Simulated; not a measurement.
Calculated electric field gradients for ZrS2

The cell is a computed structure from the Materials Project (it need not be an observed phase), ions relaxed with PBE at fixed cell.

```xyz
3
Lattice="3.6914 0.0000 0.0000 -1.8457 3.1968 0.0000 0.0000 0.0000 6.0411" Properties=species:S:1:pos:R:3 pbc="T T T"
Zr    0.0000    0.0000    0.0000
S     1.8457    1.0656    4.5997
S     0.0000    2.1312    1.4414
```

Atoms are numbered from 1 in the order listed; like atoms form one site, named after its first atom.

Level of theory: DFT, PBE, plane waves and PAW, scalar-relativistic, 420 eV cutoff, Γ-centred 10×10×6 k-points, Fermi–Dirac smearing 0.01 eV.

Conventions: |V_zz| ≥ |V_yy| ≥ |V_xx|, η = (V_xx − V_yy)/V_zz, C_Q = eQV_zz/h.

⁹¹Zr: I = 5/2, Q = -176.0 mb; 33S: I = 3/2, Q = -69.40 mb. Nuclear quadrupole moments: year-2017 set (Pyykkö).

| site | atoms (order as listed) | first shell | V_zz (10²¹ V/m²) | η | C_Q (MHz) |
| --- | --- | --- | --- | --- | --- |
| Zr | 1 | 6 S at 2.57 Å | -0.57 | 0.00 | 2.41 |
| S | 2, 3 | 3 Zr at 2.57 Å | -0.25 | 0.00 | 0.415 |

An axis of threefold or higher order runs through Zr and S, so V_zz lies along it and η is zero.

Without spin–orbit coupling (the program notes it for Zr) the gradients can shift by some per cent, and by up to a factor of two, as the program warns.

Time and hardware: the run behind this (3 atoms in its input) needed 20 s on one thread of Arm Neoverse V2, with a peak memory of 0.43 GiB. Launch command: `dft run input.yaml --threads 1 --pin off --max-ram 3072MiB --backend cpu --events-out ev --progress --plain --runs-dir out`. The host was shared, so the time is rough. The program was a development build.
